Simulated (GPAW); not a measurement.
# TePd (P6_3/mmc) in GPAW: band structure with PBEsol

Aim: the band structure of TePd with PBEsol.

Program: GPAW 26.7.0. These are calculated values, not measurements. Logs are shortened: lines on timing, memory, paths and dates and some standing lists are left out, and cuts for length are marked. The log counts tension as positive stress, the text compression.

## 1. The crystal as given

Symmetry: P6_3/mmc, No. 194, hexagonal system. Conventional cell: a = 4.152 Å, b = 4.152 Å, c = 5.672 Å, α = 90.00°, β = 90.00°, γ = 120.00°. Te (site symmetry -6m2) is surrounded by 6 Pd at 2.79 Å. Pd (site symmetry -3m) has 6 Te at 2.79 Å and 2 Pd at 2.84 Å as nearest neighbours.

## 2. Band structure, PBEsol

File run.py:

```python
from ase import Atoms
from ase.dft.bandgap import bandgap
from ase.io import write
from ase.units import GPa
from gpaw import GPAW, PW, setup_paths

setup_paths.insert(0, '.')

atoms = Atoms(['Te', 'Te', 'Pd', 'Pd'],
              cell=[[4.1521, 0.0, 0.0],
                    [-2.07605, 3.5958240791, 0.0],
                    [0.0, 0.0, 5.6719]],
              scaled_positions=[[0.6666666667, 0.3333333333, 0.75],
                                [0.3333333333, 0.6666666667, 0.25],
                                [0.0, 0.0, 0.5],
                                [0.0, 0.0, 0.0]],
              pbc=True)

calc = GPAW(mode=PW(600),
            xc='PBEsol',
            kpts={'size': (6, 6, 4), 'gamma': True},
            occupations={'name': 'fermi-dirac', 'width': 0.05},
            nbands=39,
            convergence={'density': 1e-05, 'energy': 1e-05},
            maxiter=150,
            txt='gpaw.txt')
atoms.calc = calc
energy = atoms.get_potential_energy()
forces = atoms.get_forces()
stress = atoms.get_stress()
calc.write('gs.gpw')
write('result.traj', atoms)
print(f'Energy: {energy:.6f} eV')
print('Forces (eV/A):')
print(forces.round(4))
print('Stress (GPa):', (stress / GPa).round(3))
print('Fermi level:', round(calc.get_fermi_level(), 4), 'eV')
print(f'Gap: {bandgap(calc)[0]:.4f} eV, direct: {bandgap(calc, direct=True)[0]:.4f} eV')

path = atoms.cell.bandpath('GMKGALHA,LM,KH', npoints=60, eps=1e-4)
bs_calc = calc.fixed_density(kpts=path, symmetry='off', nbands=58,
                             convergence={'bands': 'CBM+6.0', 'eigenstates': 1e-6}, txt='bands.txt')
bs = bs_calc.band_structure()
bs.write('bs.json')
print(f'Gap on the path: {bandgap(bs_calc)[0]:.4f} eV')
```

Potentials or basis: PAW data sets generated in the run's folder for this functional, pw.

Started as:

```
> gpaw-setup -f PBEsol Pd Te
> OMP_NUM_THREADS=1 python run.py
```

gpaw.txt:

```text
__  _  _
 | _ |_)|_||  |
 |__||  | ||/\| - 26.7.0

Input parameters:
  mode=PW(ecut=600.0),
  convergence={'density': 1e-05, 'energy': 1e-05},
  kpts=MonkhorstPack(size=(6, 6, 4), gamma=True),
  maxiter=150,
  nbands=39,
  occupations=Occupations(name='fermi-dirac', width=0.05),
  xc=XC(name='PBEsol')

Diagonalizing LCAO Hamiltonian
Converting LCAO to pw mode

             Te

       PdTe

       Pd

Atoms  # Å, Bohr magnetons
|   | symbol |         x |        y |        z |    initial magnetic moments |
|---|--------|-----------|----------|----------|-----------------------------|
| 0 |     Te |  2.076050 | 1.198608 | 4.253925 | ( 0.0000,  0.0000,  0.0000) |
| 1 |     Te | -0.000000 | 2.397216 | 1.417975 | ( 0.0000,  0.0000,  0.0000) |
| 2 |     Pd |  0.000000 | 0.000000 | 2.835950 | ( 0.0000,  0.0000,  0.0000) |
| 3 |     Pd |  0.000000 | 0.000000 | 0.000000 | ( 0.0000,  0.0000,  0.0000) |

Unit cell  # Å
| periodic |         x |        y |        z |  lengths |     angles |
|----------|-----------|----------|----------|----------|------------|
|      yes |  4.152100 | 0.000000 | 0.000000 | 4.152100 |  90.000000 |
|      yes | -2.076050 | 3.595824 | 0.000000 | 4.152100 |  90.000000 |
|      yes |  0.000000 | 0.000000 | 5.671900 | 5.671900 | 120.000000 |

Number of symmetries: 12
Symmetry operations  # r_c * U_cc + t_c -> r_c
|    | kind |            matrix            |
|----|------|------------------------------|
|  0 |  σ   |  1, 1, 0,  0,-1, 0,  0, 0, 1 |
|  1 |  S6  |  1, 1, 0, -1, 0, 0,  0, 0,-1 |
|  2 |  E   |  1, 0, 0,  0, 1, 0,  0, 0, 1 |
|  3 |  C2  |  1, 0, 0, -1,-1, 0,  0, 0,-1 |
|  4 |  C2  |  0, 1, 0,  1, 0, 0,  0, 0,-1 |
|  5 |  C3  |  0, 1, 0, -1,-1, 0,  0, 0, 1 |
|  6 |  S6  |  0,-1, 0,  1, 1, 0,  0, 0,-1 |
|  7 |  σ   |  0,-1, 0, -1, 0, 0,  0, 0, 1 |
|  8 |  σ   | -1, 0, 0,  1, 1, 0,  0, 0, 1 |
|  9 |  i   | -1, 0, 0,  0,-1, 0,  0, 0,-1 |
| 10 |  C3  | -1,-1, 0,  1, 0, 0,  0, 0, 1 |
| 11 |  C2  | -1,-1, 0,  0, 1, 0,  0, 0,-1 |

BZ-sampling:
  Number of BZ points: 144
  Number of IBZ points: 24

  Monkhorst-Pack size: [6, 6, 4]
  Monkhorst-Pack shift: [0.08333333333333333, 0.08333333333333333, 0.125]

K-points  # in reciprocal-cell coordinates
|     |                                coordinates |     weight |
|-----|--------------------------------------------|------------|
|   0 | (  0.00000000,   0.00000000,   0.00000000) | 0.00694444 |
|   1 | (  0.00000000,   0.00000000,   0.25000000) | 0.01388889 |
|   2 | (  0.00000000,   0.00000000,   0.50000000) | 0.00694444 |
|   3 | (  0.16666667,   0.00000000,  -0.25000000) | 0.04166667 |
|   4 | (  0.16666667,   0.00000000,   0.00000000) | 0.04166667 |
|   5 | (  0.16666667,   0.00000000,   0.25000000) | 0.04166667 |
|   6 | (  0.16666667,   0.00000000,   0.50000000) | 0.04166667 |
|   7 | (  0.33333333,  -0.16666667,   0.00000000) | 0.04166667 |
|   8 | (  0.33333333,  -0.16666667,   0.25000000) | 0.08333333 |
|   9 | (  0.33333333,  -0.16666667,   0.50000000) | 0.04166667 |
| ... |                                            |            |
|  23 | (  0.50000000,   0.50000000,   0.50000000) | 0.02083333 |

Plane wave coefficients: 2878
Cutoff: 600.0 eV

Spin-components: 1 (collinear spins)
Bands:           39
Projectors:      22
Spin-degeneracy: 2
Datatype:        complex128

Parallelization:
  kpt:    1
  domain: 1
  band:   1

Density:
  Valence electrons: 44.0
  Components: 1
  Grid points: [24 24 35]
  Charge: 0.0  # |e|

Potential:
  Grid points: [24 24 35]

species:
  Te:
    name:    Tellurium
    Z:       52.0
    valence: 6
    core:    46
    charge:  0.0  # [|e|]
    compensation charges:
      type: gauss
      rc: 0.36  # [Å]
      lmax: 2
    cutoffs:
      filter: 2.09  # [Å]
      core: 3.17  # [Å]
    projectors
    | kind |    occ | energy [eV] | rcut [Å] |
    |------|--------|-------------|----------|
    |   5s |  2.000 |     -15.132 |    1.180 |
    |   5p |  4.000 |      -5.970 |    1.196 |
    |    s |        |      12.080 |    1.180 |
    |    p |        |      21.241 |    1.196 |
    |    d |        |       0.000 |    1.238 |

    Using partial waves for Te as LCAO basis

  Pd:
    name:    Palladium
    Z:       46.0
    valence: 16
    core:    30
    charge:  0.0  # [|e|]
    compensation charges:
      type: gauss
      rc: 0.38  # [Å]
      lmax: 2
    cutoffs:
      filter: 2.38  # [Å]
      core: 2.28  # [Å]
    projectors
    | kind |    occ | energy [eV] | rcut [Å] |
    |------|--------|-------------|----------|
    |   5s |  0.000 |      -3.290 |    1.228 |
    |   4p |  6.000 |     -51.151 |    1.360 |
    |   5p |  0.000 |      -0.235 |    1.360 |
    |   4d | 10.000 |      -4.049 |    1.228 |
    |    s |        |      23.922 |    1.228 |
    |    d |        |      23.162 |    1.228 |

    Using partial waves for Pd as LCAO basis

Reference energy: -643745.017528  # eV

eigensolver:
  PPCG
  Converge bands: occupied
  niter=2

density mixing:
  MSR1-Mixer
  Pratt-step length: 0.05
  Maximum mixing coefficient: 0.75
  Old densities: 10
  SVD Regularization: 0.005
  Good broyden scale: 1.0
  Trust region scale: 1.0
  Backstep threshold: 4.0
  History deletion threshold: 6.0
  Fourier metric: weight=20.0, sigma=0.015

occupation numbers:
  Fermi-Dirac:
    width: 0.0500  # eV

poisson solver:
  ecut: 4800.0  # eV

xc functional:
  name: PBEsol with 2 nearest neighbor stencil

convergence criteria:
- Maximum integral of absolute [dens]ity change: 1e-05 electrons / valence electron
- Maximum [total energy] change in last 3 cyles: 1e-05 eV / valence electron
- Maximum integral of absolute [eigenst]ate change: 4e-08 eV^2 / valence electron
maximum number of iterations: 150

SCF iterations
|iter     | |      energy | eigst |  dens |
|---------|-|-------------|-------|-------|
|iter:   1| |  -21.215309 | +0.71 |       |
|iter:   2| |  -20.143273 | -1.09 | -0.96 |
|iter:   3| |  -18.307563 | -0.60 | -1.03 |
|iter:   4| |  -17.907334 | -1.75 | -1.52 |
|iter:   5| |  -17.917332 | -2.88 | -1.96 |
|iter:   6| |  -17.888587 | -3.14 | -2.07 |
|iter:   7| |  -17.887988 | -4.39 | -2.74 |
|iter:   8| |  -17.887939 | -5.22 | -3.14 |
|iter:   9| |  -17.887940c| -6.48 | -3.83 |
|iter:  10| |  -17.887941c| -7.21 | -4.26 |
|iter:  11| |  -17.887941c| -7.62c| -4.93 |
|iter:  12| |  -17.887941c| -8.06c| -5.37c|

Converged in 12 steps
Energy contributions relative to reference atoms: (reference = -643745.017528)

Energy contributions:
  Kinetic:           3.459426
  Coulomb:         -10.919888
  Zero:             -0.216574
  External:          0.000000
  Xc:              -10.195211
  Entropy:          -0.031389
  Spinorbit:         0.000000
  ----------------------------
  Free energy:     -17.903636
  Extrapolated:    -17.887941

dipole moment: (-12.293429, -21.292844, -16.793298)  # |e|*Ang

Fermi level: 8.712
Eigenvalues  # (at kpt = [0.000, 0.000, 0.000])
| band index |      eig [eV] | occ [0-2] |
|------------|---------------|-----------|
|          0 |       -41.679 |     2.000 |
|        ... |               |           |
|         13 |         5.093 |     2.000 |
|         14 |         5.550 |     2.000 |
|         15 |         5.550 |     2.000 |
|         16 |         6.603 |     2.000 |
|         17 |         6.603 |     2.000 |
|         18 |         7.680 |     2.000 |
[... 8 lines left out ...]
|         27 |        13.985 |     0.000 |
|         28 |        16.950 |     0.000 |
|        ... |               |           |
|         38 |        20.711 |     0.000 |

No gap
No difference between direct/indirect transitions

Forces  # eV/Ang
|       x |        y |        z |
|---------|----------|----------|
| 0.00000 |  0.00000 |  0.00004 |  # Te   0
| 0.00000 | -0.00000 | -0.00004 |  # Te   1
| 0.00000 |  0.00000 |  0.00000 |  # Pd   2
| 0.00000 |  0.00000 |  0.00000 |  # Pd   3

Stress tensor  # eV/Ang^3
|        x |        y |        z |
|----------|----------|----------|
| 0.006006 | 0.000000 | 0.000000 |
| 0.000000 | 0.006006 | 0.000000 |
| 0.000000 | 0.000000 | 0.011263 |

# Writing to gs.gpw (mode='')
```

It took 3.9 min on 1 thread of Arm Neoverse V1, shared host; peak memory 0.45 GiB.

Results:

```
Free energy             : -17.9036 eV
Pressure                : -1.2 GPa
Band gap along the path : none (metal or under the smearing width)
```

Stress tensor (GPa, compression positive):
```
-0.96  0.00  0.00
 0.00 -0.96  0.00
 0.00  0.00 -1.80
```

Levels at the corners of the path, in eV from the Fermi level:
```csv
point,band 19,band 20,band 21,band 22,band 23,band 24,band 25,band 26
Γ,-1.03,-1.03,-0.21,0.55,1.85,1.85,2.36,3.37
M,-2.28,-2.11,-2.09,-1.50,0.91,2.31,3.97,4.01
K,-2.18,-2.13,-1.08,-1.08,-0.41,-0.41,3.06,6.03
Γ,-1.03,-1.03,-0.21,0.55,1.85,1.85,2.36,3.37
A,-1.80,-1.80,0.92,0.92,0.92,0.92,4.52,4.52
L,-2.57,-2.57,-0.38,-0.38,0.51,0.51,3.43,3.43
H,-2.26,-2.26,-1.90,-1.90,2.15,2.15,5.36,5.36
A,-1.80,-1.80,0.92,0.92,0.92,0.92,4.52,4.52
L,-2.57,-2.57,-0.38,-0.38,0.51,0.51,3.43,3.43
M,-2.28,-2.11,-2.09,-1.50,0.91,2.31,3.97,4.01
K,-2.18,-2.13,-1.08,-1.08,-0.41,-0.41,3.06,6.03
H,-2.26,-2.26,-1.90,-1.90,2.15,2.15,5.36,5.36
```

Caveat: spin-orbit coupling is left out, which moves the levels of the heavy elements.
